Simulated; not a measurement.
**AgAu: band structure with PBEsol**

AgAu:

```xyz
2
Lattice="1.4576 0.8415 4.7306 -1.4576 0.8415 4.7306 0.0000 -1.6831 4.7306" Properties=species:S:1:pos:R:3 pbc="T T T"
Au    0.0000    0.0000    7.0960
Ag    0.0000    0.0000    0.0000
```

The cell comes from a database or a generator and needn't be the stable form of this composition.

```json
{
  "Program": "unnamed code",
  "Task": "band structure",
  "Functional": "PBEsol",
  "Potentials or basis": "all-electron LAPW, scalar-relativistic",
  "Cutoff": "242 eV (chosen from the basis error)",
  "Basis error allowed": "0.001 eV/atom",
  "k mesh": "11 × 11 × 11",
  "Occupations": "fermi-dirac, width 0.05 eV",
  "Spin": "no spin polarisation"
}
```

The pressure is -4.8 GPa and the band gap along the path is none (metal or under the smearing width).

Stress tensor (GPa, compression positive):
```
-5.44  0.00  0.00
 0.00 -5.44  0.00
 0.00  0.00 -3.39
```

Levels at the corners of the path, in eV from the Fermi level:
```csv
point,band 26,band 27,band 28,band 29,band 30,band 31,band 32,band 33,band 34,band 35
Γ,-4.64,-4.63,-3.46,-3.46,-2.36,-2.36,-0.67,3.32,14.27,15.12
L,-4.17,-3.93,-3.42,-2.91,-1.87,0.68,1.08,5.57,5.68,10.74
B1,-4.31,-3.61,-3.53,-2.75,-2.42,2.69,3.49,3.87,4.51,8.65
```

Run time: 60 s on 1 thread of Arm Neoverse V2, with other jobs on the host, peak memory 0.67 GiB.

Caveat: spin-orbit coupling is left out, which moves the levels of the heavy elements.
